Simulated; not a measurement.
# InCl: how the energy converges with the cutoff

InCl, Cmc2_1, a = 4.411 Å, b = 12.440 Å, c = 4.544 Å. The structure is a Materials Project entry; whether it is the stable form wasn't checked. The program: PBE, PAW, cutoff varied, Γ-centred 8×8×6 mesh on 4 atoms, Gaussian smearing 0.02 eV; no spin polarisation. Single points at one geometry, the cutoff alone changed; ΔE is the energy at zero smearing over the run at 600 eV (runs within 0.3 meV/atom of it are left out). The runs up to 350 eV lie under the cutoff recommended for these PAW datasets.

| cutoff (eV) | ΔE (meV/atom) |
| --- | --- |
| 200 | 4102.91 |
| 250 | 479.84 |
| 300 | 35.64 |
| 350 | 2.03 |
| 420 | ? |

Assume ΔE falls exponentially with the cutoff, fit y = ln ΔE against x, the cutoff in eV, to the other rows, and predict the missing value.

y = 8.319, 6.173, 3.573, 0.708. Means x = 275.0, y = 4.6932; Σ(Δx)² = 12500, ΣΔxΔy = -635.8; the slope is their ratio. y = 18.68 − 0.05087 x, a factor of ten per 45 eV. At 420 eV this gives ΔE = 0.07 meV/atom. The run gave 0.70, a ratio of 0.10. Between neighbouring rows the decay runs from a factor of ten per 40 eV to one per 151 eV, so one exponential is only a rough guide. The fast fall gives way to a slow tail, so a fit to low cutoffs promises convergence too early.

Run times: 7 of the runs behind this (PBE single point; inputs of 4 atoms) took 8.1 to 30 s of wall time each (median 16 s), on 2 threads (processor not recorded). The program was a development build.
